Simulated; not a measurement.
# Notes on NaNiO2

```yaml
crystal:
  lattice:
    - [2.64956, 1.42171, 0.00000]
    - [2.64956, -1.42171, 0.00000]
    - [3.89263, 0.00000, -10.41131]
  atoms:
    - { symbol: O, position: [0.27800, 0.27800, 0.10250] }
    - { symbol: O, position: [0.27800, 0.27800, 0.60250] }
    - { symbol: O, position: [0.72200, 0.72200, 0.39750] }
    - { symbol: O, position: [0.72200, 0.72200, 0.89750] }
    - { symbol: Ni, position: [0.00000, 0.00000, 0.00000] }
    - { symbol: Ni, position: [0.00000, 0.00000, 0.50000] }
    - { symbol: Na, position: [0.50000, 0.50000, 0.25000] }
    - { symbol: Na, position: [0.50000, 0.50000, 0.75000] }
```

The numbers come from plane-wave PAW DFT: PBE, with U_eff = 3.26 eV on Ni d (all-electron-ortho-atomic projectors), collinear spin, 420 eV, 7×7×2 Γ-centred k points, fermi-dirac occupations (width 0.1 eV). Nothing was relaxed.

Magnetic state (reached from a saved solution, and it need not be the lowest): Ni5 up, Ni6 up.

Electronic structure: Counting bands on this mesh leaves a gap of 0.10 eV, but it is narrow, so a finer mesh and a narrower smearing would have to settle it.
Contacts: O–Ni at 1.94 Å: least valence density 0.68 e/Å³ and ELF 0.18 there. O–Na at 2.28 Å: least valence density 0.16 e/Å³ and ELF 0.03 there. Both are smooth PAW fields, read partly inside the augmentation spheres.
Stress: The pressure is 3.3 GPa (compression positive), so with the atoms held at these fractions the cell would first expand. The principal stresses 1.1, 3.3, 5.5 GPa differ, so its shape would change too.
Charges: Bader charges in e: Na +0.85, Ni +1.30, O -1.07. In the mean Ni gives up most and O takes most.

Origin: a database entry at a rescaled volume. Caveats: another magnetic order, which this cell may not hold, can open a gap; the k mesh is coarse if the cell is a metal; the gap is not wide against the smearing.

The run behind this (8 atoms in its input) needed 77 s of wall time on one thread (processor not recorded). The program was a development build.
